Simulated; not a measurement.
# CaAlSiH (P3m1), a film clamped to a substrate

Method: DFT PBE, scalar-relativistic, plane waves, PAW. The runs took a 420 eV cutoff, a Γ-centred 9×9×8 mesh and Gaussian smearing (0.03 eV). No spin polarisation. Energies are free energies at this smearing, counted from the undisturbed cell; pressure is positive in compression.

The starting cell (as given, not relaxed at this level; it stands at 0.0 GPa, and it needn't be the usual structure):

```
Ca Al Si H
1.0
     4.14328    0.00000    0.00000
    -2.07164    3.58819    0.00000
     0.00000    0.00000    4.69823
Ca Al Si H
1 1 1 1
Direct
  0.00000 0.00000 0.99992
  0.66667 0.33333 0.45711
  0.33333 0.66667 0.56589
  0.66667 0.33333 0.08378
```

The cell (4 atoms, V0 = 69.85 Å³) is strained by p along both x and y and by q along z, fractional coordinates fixed. τp = (1/V0) ∂E/∂p = (σxx + σyy)(1 + p)(1 + q) and τq = (1/V0) ∂E/∂q = σzz(1 + p)², with tension positive.

| p | q | ΔE (meV/atom) | τp (GPa) | τq (GPa) |
| --- | --- | --- | --- | --- |
| 0.000 | 0.000 | 0.00 | 0.04 | -0.01 |
| -0.050 | 0.000 | 62.46 | -24.58 | -2.53 |
| 0.050 | 0.000 | 47.74 | 16.29 | 1.95 |
| 0.000 | -0.050 | 13.78 | -2.41 | -5.33 |
| 0.000 | 0.050 | 10.91 | 2.04 | 3.80 |

Question: Get the second derivatives of the energy density.

Answer: Central differences give A = ∂τp/∂p = 409 GPa (C11 + C22 + 2 C12), C = ∂τq/∂q = 91 GPa (C33) and the cross term B = ∂τq/∂p = 45 GPa (C13 + C23); ∂τp/∂q = 44 GPa must equal B, and any difference shows higher-order terms. Steps this large leave an error of some per cent of A or C in all of these, which can swamp a small B. The ions are clamped.

Question: A film of this crystal grows with z along the normal on a substrate that imposes p. How does its thickness respond, and what does the misfit cost?

Answer: Count p and q from the stress-free cell. A free surface needs τq = 0, so q = −(B/C) p = -0.49 p. The energy density left is (A − B²/C) p²/2 = M p², with the biaxial modulus M = 193 GPa; a misfit of 1 % costs 2.11 meV/atom, against 2.23 meV/atom if the thickness were held.

At p = -0.050 the energies along q are 91.4 (q = -0.050), 72.9 (q = -0.025), 62.5 (q = 0.000), 58.8 (q = 0.025), 60.9 (q = 0.050) meV/atom.

Question: Does the linear rule hold at this misfit?

Answer: A parabola through the lowest point and its neighbours has its minimum at q = 0.028, 58.7 meV/atom. With the stress left in the starting cell, τp0 and τq0, linear elasticity gives q = −(τq0 + Bp)/C = 0.025 and E = V0(τp0 p + τq0 q + Ap²/2 + Bpq + Cq²/2)/N = 52.4 meV/atom. The energies differ by more than a tenth, so the quadratic law fails here: the gap holds the anharmonic part, with some error from the wide steps. Cubic terms also shift the vertex of so wide a parabola.

Forces appear on the atoms along this scan, and letting them relax would lower the energy and soften the response.

Run times: 15 of the runs behind this (PBE single point; inputs of 4 atoms) took 6.7 to 9.9 s of wall time each (median 7.4 s), on one thread (processor not recorded). The program was a development build.
